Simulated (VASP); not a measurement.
# BN (F-43m) in VASP: notebook

One crystal, BN, is run at these levels: TB-mBJ, PBE, r2SCAN; tasks: band structure, dielectric tensor.

Everything below comes from runs of VASP 6.6.1. Logs are shortened: lines on timing, memory, paths and dates and some standing lists are left out, and cuts for length are marked.

**Measured values to compare with.**

From a printed reference work, monograph, for a bulk crystal of BN at 300 K: band gap 6.4 eV (indirect).

The runs below are set against these values where they give the same quantity.

### Step 1. The crystal as given

The structure is cubic, space group F-43m (No. 216). Conventional cell: a = 3.626 Å, b = 3.626 Å, c = 3.626 Å, α = 90.00°, β = 90.00°, γ = 90.00°. N (site symmetry -43m) is surrounded by 4 B at 1.57 Å. Around B (site symmetry -43m) lie 4 N at 1.57 Å.

The cell is a database's computed one.

### Step 2. Band structure, TB-mBJ

POSCAR

```
BN
1.0
    0.0000000000      1.8130010000      1.8130010000
    1.8130010000      0.0000000000      1.8130010000
    1.8130010000      1.8130010000      0.0000000000
N B
1 1
Direct
    0.2500000000      0.2500000000      0.2500000000
    0.0000000000      0.0000000000      0.0000000000
```

INCAR.step1

```
SYSTEM = BN
  PREC = Accurate
  ENCUT = 520
  EDIFF = 1E-5
  ISMEAR = 0
  SIGMA = 0.02
  LREAL = .FALSE.
  LASPH = .TRUE.
  NELM = 80
  ALGO = Normal
  ISIF = 2
  LWAVE = .TRUE.
  LCHARG = .FALSE.
  GGA = PE
```

INCAR.step2

```
SYSTEM = BN
  PREC = Accurate
  ENCUT = 520
  EDIFF = 1E-6
  ISMEAR = 0
  SIGMA = 0.02
  LREAL = .FALSE.
  LASPH = .TRUE.
  NELM = 80
  ALGO = Normal
  ISIF = 2
  LWAVE = .FALSE.
  LCHARG = .FALSE.
  METAGGA = MBJ
  ISTART = 1
```

KPOINTS

```
regular mesh
0
G
  12 12 12
  0 0 0
```

KPOINTS_OPT

```
path GXWKGLUWLK,UX
20
line-mode
reciprocal
 0.0000000000  0.0000000000  0.0000000000  G
 0.5000000000  0.0000000000  0.5000000000  X

 0.5000000000  0.0000000000  0.5000000000  X
 0.5000000000  0.2500000000  0.7500000000  W

 0.5000000000  0.2500000000  0.7500000000  W
 0.3750000000  0.3750000000  0.7500000000  K

 0.3750000000  0.3750000000  0.7500000000  K
 0.0000000000  0.0000000000  0.0000000000  G

 0.0000000000  0.0000000000  0.0000000000  G
 0.5000000000  0.5000000000  0.5000000000  L

 0.5000000000  0.5000000000  0.5000000000  L
 0.6250000000  0.2500000000  0.6250000000  U

 0.6250000000  0.2500000000  0.6250000000  U
 0.5000000000  0.2500000000  0.7500000000  W

 0.5000000000  0.2500000000  0.7500000000  W
 0.5000000000  0.5000000000  0.5000000000  L

 0.5000000000  0.5000000000  0.5000000000  L
 0.3750000000  0.3750000000  0.7500000000  K

 0.6250000000  0.2500000000  0.6250000000  U
 0.5000000000  0.0000000000  0.5000000000  X
```

Potentials or basis: VASP PAW PBE potentials, release 64 (N, B).

Started as:

```
$ cat potpaw_PBE.64/N/POTCAR potpaw_PBE.64/B/POTCAR > POTCAR
$ cp INCAR.step1 INCAR
$ mpirun -np 1 vasp_std > vasp.out
$ cp INCAR.step2 INCAR
$ mpirun -np 1 vasp_std > vasp.out
```

OUTCAR:

```text
SYSTEM = BN
   PREC = Accurate
   ENCUT = 520
   EDIFF = 1E-6
   ISMEAR = 0
   LREAL = .FALSE.
   LASPH = .TRUE.
   NELM = 80
   ISIF = 2
   METAGGA = MBJ
   ISTART = 1

 ion  position               nearest neighbor table
   1  0.250  0.250  0.250-   2 1.57   2 1.57   2 1.57   2 1.57
   2  0.000  0.000  0.000-   1 1.57   1 1.57   1 1.57   1 1.57

  LATTYP: Found a face centered cubic cell.
 ALAT       =     3.6260020000

  Lattice vectors:

 A1 = (   0.0000000000,   1.8130010000,   1.8130010000)
 A2 = (   1.8130010000,   0.0000000000,   1.8130010000)
 A3 = (   1.8130010000,   1.8130010000,   0.0000000000)

Analysis of symmetry for initial positions (statically):
=====================================================================
 Subroutine PRICEL returns:
 Original cell was already a primitive cell.

 Routine SETGRP: Setting up the symmetry group for a
 face centered cubic supercell.

 Subroutine GETGRP returns: Found 24 space group operations
 (whereof 24 operations were pure point group operations)
 out of a pool of 48 trial point group operations.

The static configuration has the point symmetry T_d .

Analysis of symmetry for dynamics (positions and initial velocities):
=====================================================================
 Subroutine PRICEL returns:
 Original cell was already a primitive cell.

 Routine SETGRP: Setting up the symmetry group for a
 face centered cubic supercell.

 Subroutine GETGRP returns: Found 24 space group operations
 (whereof 24 operations were pure point group operations)
 out of a pool of 48 trial point group operations.

The dynamic configuration has the point symmetry T_d .

 Subroutine INISYM returns: Found 24 space group operations
 (whereof 24 operations are pure point group operations),
 and found     1 'primitive' translations

----------------------------------------------------------------------------------------

                                     Primitive cell

  volume of cell :      11.9186

  direct lattice vectors                    reciprocal lattice vectors
     0.000000000  1.813001000  1.813001000    -0.275785838  0.275785838  0.275785838
     1.813001000  0.000000000  1.813001000     0.275785838 -0.275785838  0.275785838
     1.813001000  1.813001000  0.000000000     0.275785838  0.275785838 -0.275785838

  length of vectors
     2.563970603  2.563970603  2.563970603     0.477675083  0.477675083  0.477675083

  position of ions in fractional coordinates (direct lattice)
     0.250000000  0.250000000  0.250000000
     0.000000000  0.000000000  0.000000000

  ion indices of the primitive-cell ions
   primitive index   ion index
                 1           1
                 2           2

----------------------------------------------------------------------------------------

 KPOINTS: regular mesh

Automatic generation of k-mesh.
 Grid dimensions read from file:
 generate k-points for:   12   12   12

 Generating k-lattice:

  Cartesian coordinates                     Fractional coordinates (reciprocal lattice)
    -0.022982153  0.022982153  0.022982153     0.083333333  0.000000000  0.000000000
     0.022982153 -0.022982153  0.022982153     0.000000000  0.083333333  0.000000000
     0.022982153  0.022982153 -0.022982153     0.000000000  0.000000000  0.083333333

  Length of vectors
     0.039806257  0.039806257  0.039806257

  Shift w.r.t. Gamma in fractional coordinates (k-lattice)
     0.000000000  0.000000000  0.000000000

 Subroutine IBZKPT returns following result:
 ===========================================

 Found     72 irreducible k-points:

 Following reciprocal coordinates:
            Coordinates               Weight
  0.000000  0.000000  0.000000      1.000000
  0.083333  0.000000  0.000000      8.000000
  0.166667  0.000000  0.000000      8.000000
  0.250000  0.000000  0.000000      8.000000
  0.333333  0.000000  0.000000      8.000000
  0.416667  0.000000  0.000000      8.000000
[... 16 lines left out ...]
  0.500000  0.166667  0.000000     24.000000
 -0.416667  0.166667  0.000000     24.000000
 [... further k-points ...]
   k-points           NKPTS =     72   k-points in BZ     NKDIM =     72   number of bands    NBANDS=      8
   number of dos      NEDOS =    301   number of ions     NIONS =      2
   total plane-waves  NPLWV =   8000
   dimension x,y,z NGX =    20 NGY =   20 NGZ =   20
   dimension x,y,z NGXF=    40 NGYF=   40 NGZF=   40
   ions per type =               1   1
   NGX,Y,Z   is equivalent  to a cutoff of  12.97, 12.97, 12.97 a.u.
   NGXF,Y,Z  is equivalent  to a cutoff of  25.94, 25.94, 25.94 a.u.
 SYSTEM =  BN
   PREC   = accura    normal or accurate (medium, high low for compatibility)
   ISTART =      1    job   : 0-new  1-cont  2-samecut
   ICHARG =      0    charge: 1-file 2-atom 10-const
   ISPIN  =      1    spin polarized calculation?
   LNONCOLLINEAR =      F non collinear calculations
   LSORBIT =      F    spin-orbit coupling
   LASPH  =      T    aspherical Exc in radial PAW
   ENCUT  =  520.0 eV  38.22 Ry    6.18 a.u.   4.77  4.77  4.77*2*pi/ulx,y,z
   NELM   =     80;   NELMIN=  2; NELMDL=  0     # of ELM steps
   EDIFF  = 0.1E-05   stopping-criterion for ELM
   LREAL  =      F    real-space projection
   EDIFFG = 0.1E-04   stopping-criterion for IOM
   NSW    =      0    number of steps for IOM
   IBRION =     -1    ionic relax: 0-MD 1-quasi-New 2-CG
   NFREE  =      0    steps in history (QN), initial steepest desc. (CG)
   ISIF   =      2    stress and relaxation
   ISYM   =      2    0-nonsym 1-usesym 2-fastsym
   POTIM  = 0.5000    time-step for ionic-motion
   TEBEG  =    0.0;   TEEND  =   0.0 temperature during run
   PSTRESS=    0.0 pullay stress
   NELECT =       8.0000    total number of electrons
   NUPDOWN=      -1.0000    fix difference up-down
   EMIN   =  10.00;   EMAX   =-10.00  energy-range for DOS
   EFERMI =   0.00;   METHOD = LEGACY
   ISMEAR =     0;   SIGMA  =   0.02  broadening in eV -4-tet -1-fermi 0-gaus
   EFERMI_NEDOS =   21; number of points for ismear=-14 and -15
   IALGO  =     38    algorithm
   IMIX   =      4    mixing-type and parameters
     AMIX     =   0.40;   BMIX     =  1.00
     AMIX_MAG =   1.60;   BMIX_MAG =  1.00
  volume/ion in A,a.u.               =       5.96        40.22
  Fermi-wavevector in a.u.,A,eV,Ry     =   1.433387  2.708709 27.954506  2.054598
  Thomas-Fermi vector in A             =   2.552911
   LORBIT       =      0    0 simple, 1 ext, 2 COOP (PROOUT), +10 PAW based schemes
   METAGGA = MBJ    functional components
   LHFCALC =     F    Hartree Fock is set to
   AEXX    =    0.0000 exact exchange contribution
   IVDW    =     0    specifies the selected vdW correction
   LEPSILON=     F    determine dielectric tensor
   LRPA    =     F    only Hartree local field effects (RPA)
 non-spin polarized calculation
 Gauss-broadening in eV      SIGMA  =   0.02
  energy-cutoff  :      520.00
  volume of cell :       11.92
 maximum number of plane-waves:       332
   NGX =  9   NGY =  9   NGZ =  9

 number of electron       7.9999999 magnetization

 Free energy of the ion-electron system (eV)
  ---------------------------------------------------
  ext. energy  EPLUGINS =         0.00000000
  ---------------------------------------------------
  free energy    TOTEN  =        -0.43466032 eV

  energy without entropy =       -0.43466032  energy(sigma->0) =       -0.43466032

 E-fermi :   7.2611     XC(G=0): -11.6406

 val. band max:        7.1534579722   @ k =   0.0000   0.0000   0.0000
 cond. band min:      12.9388703573   @ k =   0.5000   0.5000   0.0000
 fundamental gap:      5.7854123851
 Fermi energy:         7.2611363180

 k-point     1 :       0.0000    0.0000    0.0000
  band No.  band energies     occupation
      1     -13.3620      2.00000
      2       7.1535      2.00000
      3       7.1535      2.00000
      4       7.1535      2.00000
      5      17.4047      0.00000
      6      17.4047      0.00000
      7      17.4047      0.00000
      8      18.4807      0.00000

 k-point     2 :       0.0833    0.0000    0.0000
  band No.  band energies     occupation
      1     -13.1979      2.00000
      2       6.2836      2.00000
      3       6.9905      2.00000
      4       6.9906      2.00000
      5      17.5168      0.00000
      6      17.6786      0.00000
      7      17.6786      0.00000
      8      19.1218      0.00000

 k-point     3 :       0.1667    0.0000    0.0000
  band No.  band energies     occupation
      1     -12.7137      2.00000
      2       4.2471      2.00000
      3       6.5873      2.00000
      4       6.5873      2.00000
      5      17.6779      0.00000
      6      18.3226      0.00000
      7      18.3226      0.00000
      8      20.6171      0.00000

 k-point     4 :       0.2500    0.0000    0.0000
  band No.  band energies     occupation
      1     -11.9390      2.00000
      2       1.8373      2.00000
      3       6.1112      2.00000
      4       6.1112      2.00000
      5      17.8389      0.00000
      6      18.9367      0.00000
      7      18.9367      0.00000
      8      22.1779      0.00000

 k-point     5 :       0.3333    0.0000    0.0000
  band No.  band energies     occupation
      1     -10.9502      2.00000
      2      -0.4790      2.00000
      3       5.6982      2.00000
      4       5.6983      2.00000
      5      17.9781      0.00000
      6      19.2311      0.00000
      7      19.2311      0.00000
      8      23.3891      0.00000

 k-point     6 :       0.4167    0.0000    0.0000
  band No.  band energies     occupation
      1      -9.9556      2.00000
      2      -2.3199      2.00000
      3       5.4261      2.00000
      4       5.4261      2.00000
      5      18.0694      0.00000
      6      19.2640      0.00000
      7      19.2640      0.00000
      8      24.1096      0.00000

 k-point     7 :       0.5000    0.0000    0.0000
  band No.  band energies     occupation
      1      -9.4725      2.00000
      2      -3.0922      2.00000
      3       5.3317      2.00000
      4       5.3317      2.00000
      5      18.1006      0.00000
      6      19.2441      0.00000
      7      19.2441      0.00000
      8      24.3413      0.00000
[... 133 lines left out ...]
 k-point    20 :       0.2500    0.1667    0.0000
  band No.  band energies     occupation
      1     -11.9276      2.00000
      2       3.3247      2.00000
      3       4.9805      2.00000
      4       5.2655      2.00000
      5      16.1812      0.00000
      6      20.2270      0.00000
      7      20.8679      0.00000
      8      20.9443      0.00000

 k-point    21 :       0.3333    0.1667    0.0000
  band No.  band energies     occupation
      1     -11.0960      2.00000
      2       1.2100      2.00000
      3       4.5725      2.00000
      4       4.7682      2.00000
      5      16.5600      0.00000
      6      20.6359      0.00000
      7      21.2835      0.00000
      8      21.4496      0.00000

 k-point    22 :       0.4167    0.1667    0.0000
  band No.  band energies     occupation
      1     -10.1148      2.00000
      2      -0.7792      2.00000
      3       4.1430      2.00000
      4       4.3900      2.00000
      5      16.9393      0.00000
      6      20.7208      0.00000
      7      21.5213      0.00000
      8      22.3199      0.00000

 k-point    23 :       0.5000    0.1667    0.0000
  band No.  band energies     occupation
      1      -9.2731      2.00000
      2      -2.1987      2.00000
      3       3.5802      2.00000
      4       4.4532      2.00000
      5      17.2752      0.00000
      6      20.5944      0.00000
      7      21.2595      0.00000
      8      23.8460      0.00000

 k-point    24 :      -0.4167    0.1667    0.0000
  band No.  band energies     occupation
      1      -9.1225      2.00000
      2      -2.4284      2.00000
      3       3.1993      2.00000
      4       4.7489      2.00000
      5      17.7217      0.00000
      6      20.4402      0.00000
      7      20.8705      0.00000
      8      24.5917      0.00000

 [... further k-points ...]

------------------------ aborting loop because EDIFF is reached ----------------------------------------

  FORCE on cell =-STRESS in cart. coord.  units (eV):
  Direction    XX          YY          ZZ          XY          YZ          ZX
  --------------------------------------------------------------------------------------
  -------------------------------------------------------------------------------------
  Total       -6.0961557     -6.0961557     -6.0961557     -0.0000000     -0.0000000     -0.0000000
  in kB     -819.4878315   -819.4878315   -819.4878315     -0.0000000     -0.0000000     -0.0000000
  external PRESSURE =    -819.4878315 kB  Pullay stress =       0.0000000 kB

 VOLUME and BASIS-vectors are now :
 -----------------------------------------------------------------------------
  energy-cutoff  :      520.00
  volume of cell :       11.92
      direct lattice vectors                 reciprocal lattice vectors
     0.000000000  1.813001000  1.813001000    -0.275785838  0.275785838  0.275785838
     1.813001000  0.000000000  1.813001000     0.275785838 -0.275785838  0.275785838
     1.813001000  1.813001000  0.000000000     0.275785838  0.275785838 -0.275785838

 POSITION                                       TOTAL-FORCE (eV/Angst)
 -----------------------------------------------------------------------------------
      0.90650      0.90650      0.90650        -0.000000     -0.000000     -0.000000
      0.00000      0.00000      0.00000         0.000000      0.000000      0.000000
 -----------------------------------------------------------------------------------
    total drift:                               -0.000000     -0.000000     -0.000000

  FREE ENERGIE OF THE ION-ELECTRON SYSTEM (eV)
  ---------------------------------------------------
  free  energy   TOTEN  =        -0.4346603194 eV

  energy  without entropy=       -0.4346603194  energy(sigma->0) =       -0.43466032
```

Wall time 29 s (1 thread of Intel Xeon Platinum 8488C (Sapphire Rapids), shared host); peak memory 0.12 GiB.

Results:

| Item | Value |
| --- | --- |
| Band gap on the k mesh | 5.79 eV, indirect (least direct gap 10.25 eV) |
| Band gap along the path | 5.79 eV, indirect (least direct gap 10.25 eV) |

Levels at the corners of the path, in eV from the valence-band top:
```tsv
point	band 1	band 2	band 3	band 4	band 5	band 6	band 7	band 8
Γ	-20.52	0.00	0.00	0.00	10.25	10.25	10.25	11.33
X	-15.32	-8.73	-4.63	-4.63	5.79	10.11	20.10	20.10
X	-15.32	-8.73	-4.63	-4.63	5.79	10.11	20.10	20.10
W	-15.09	-7.53	-6.55	-5.99	10.87	14.88	15.77	15.80
W	-15.09	-7.53	-6.55	-5.99	10.87	14.88	15.77	15.80
K	-15.29	-7.99	-7.15	-3.84	8.15	13.94	17.67	18.65
K	-15.29	-7.99	-7.15	-3.84	8.15	13.94	17.67	18.65
Γ	-20.52	0.00	0.00	0.00	10.25	10.25	10.25	11.33
Γ	-20.52	0.00	0.00	0.00	10.25	10.25	10.25	11.33
L	-16.63	-10.25	-1.82	-1.82	10.95	12.09	12.09	17.19
L	-16.63	-10.25	-1.82	-1.82	10.95	12.09	12.09	17.19
U	-15.29	-7.99	-7.15	-3.84	8.15	13.94	17.67	18.65
U	-15.29	-7.99	-7.15	-3.84	8.15	13.94	17.67	18.65
W	-15.09	-7.53	-6.55	-5.99	10.87	14.88	15.77	15.80
W	-15.09	-7.53	-6.55	-5.99	10.87	14.88	15.77	15.80
L	-16.63	-10.25	-1.82	-1.82	10.95	12.09	12.09	17.19
L	-16.63	-10.25	-1.82	-1.82	10.95	12.09	12.09	17.19
K	-15.29	-7.99	-7.15	-3.84	8.15	13.94	17.67	18.65
U	-15.29	-7.99	-7.15	-3.84	8.15	13.94	17.67	18.65
X	-15.32	-8.73	-4.63	-4.63	5.79	10.11	20.10	20.10
```

Caveat: the PAW data sets were made with another functional, which shifts forces and pressure a little.

### Step 3. Band structure, PBE

INCAR

```
SYSTEM = BN
  PREC = Accurate
  ENCUT = 250
  EDIFF = 1E-6
  ISMEAR = 0
  SIGMA = 0.02
  LREAL = .FALSE.
  LASPH = .TRUE.
  NELM = 80
  ALGO = Fast
  ISIF = 2
  LWAVE = .FALSE.
  LCHARG = .FALSE.
  GGA = PE
```

KPOINTS

```
regular mesh
0
G
  6 6 6
  0 0 0
```

POSCAR is that of step 2.

KPOINTS_OPT is that of step 2.

Potentials or basis: VASP PAW PBE potentials, release 64 (N, B).

Started as:

```
$ cat potpaw_PBE.64/N/POTCAR potpaw_PBE.64/B/POTCAR > POTCAR
$ mpirun -np 1 vasp_std > vasp.out
```

Run time: 2.8 s. Hardware: 1 thread of Intel Xeon Platinum 8488C (Sapphire Rapids), shared host; peak memory 0.1 GiB.

The run converged, but a check on its numbers failed (symmetry, net force, bounds or a known fault of this set-up), so they aren't taken as properties of the crystal.

Caveat: the k mesh is coarse (spacing up to 0.50 Å⁻¹), so the values aren't converged; the cutoff lies under the usual one of these potentials, so the numbers hold a large basis-set error; the pressure on the cell as given is tens of GPa.

[end of part 1 of 3]
